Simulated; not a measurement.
Below is a relaxed structure of AlPt2. The cell was found from a structure generator's guess, not taken from experiment.

Computed with DFT PBE, scalar-relativistic, plane waves, PAW. Cutoff 420 eV, Γ-centred mesh, Gaussian smearing, no spin polarisation.

```yaml
crystal:
  lattice:
    - [0.00000, 3.72041, 3.72041]
    - [3.72041, 0.00000, 3.72041]
    - [3.72041, 3.72041, 0.00000]
  atoms:
    - { symbol: Al, position: [0.75000, 0.75000, 0.75000] }
    - { symbol: Al, position: [0.50000, 0.50000, 0.50000] }
    - { symbol: Pt, position: [0.12500, 0.12500, 0.12500] }
    - { symbol: Pt, position: [0.12500, 0.12500, 0.62500] }
    - { symbol: Pt, position: [0.12500, 0.62500, 0.12500] }
    - { symbol: Pt, position: [0.62500, 0.12500, 0.12500] }
```

Formation energies are uncorrected and refer to the elements' standard structures at the same level.

(1) Find its symmetry and describe it.

(2) How far does it lie from the elements in energy?

(3) Is it a metal?

Results:

(1) Fd-3m (No. 227), the cubic Laves (C15) type. Conventional cell: a = 7.441 Å. Around Al lie 12 Pt at 3.08 Å and 4 Al at 3.22 Å; Pt has 6 Pt at 2.63 Å and 6 Al at 3.08 Å.

(2) −0.18 eV/atom.

(3) Yes, bands cross the Fermi level on the 10×10×10 mesh.

The last run used a 10×10×10 mesh for its 6-atom cell and Gaussian smearing of 0.10 eV. Spin–orbit coupling, which can matter for Pt, is left out. A structure relaxed within its symmetry needn't be a true minimum. Another cell of AlPt2 relaxed alike, in Pnma (a Materials Project cell), lies 0.67 eV/atom lower, so this cell isn't the stable form at this level.

Wall time of the runs, where recorded: PBE single point (6 atoms), 1.5 s; PBE cell relaxation (3 runs, 6 to 12 atoms), 7.5 s to 11 min each. They ran on one thread of Arm Neoverse V2. Launch command: `dft run input.yaml --threads 1 --pin off --max-ram 2560MiB --backend cpu --events-out ev --progress --plain --runs-dir out`. The times give a sense of scale, and aren't a controlled comparison. The hosts were shared, and the program was a development build.
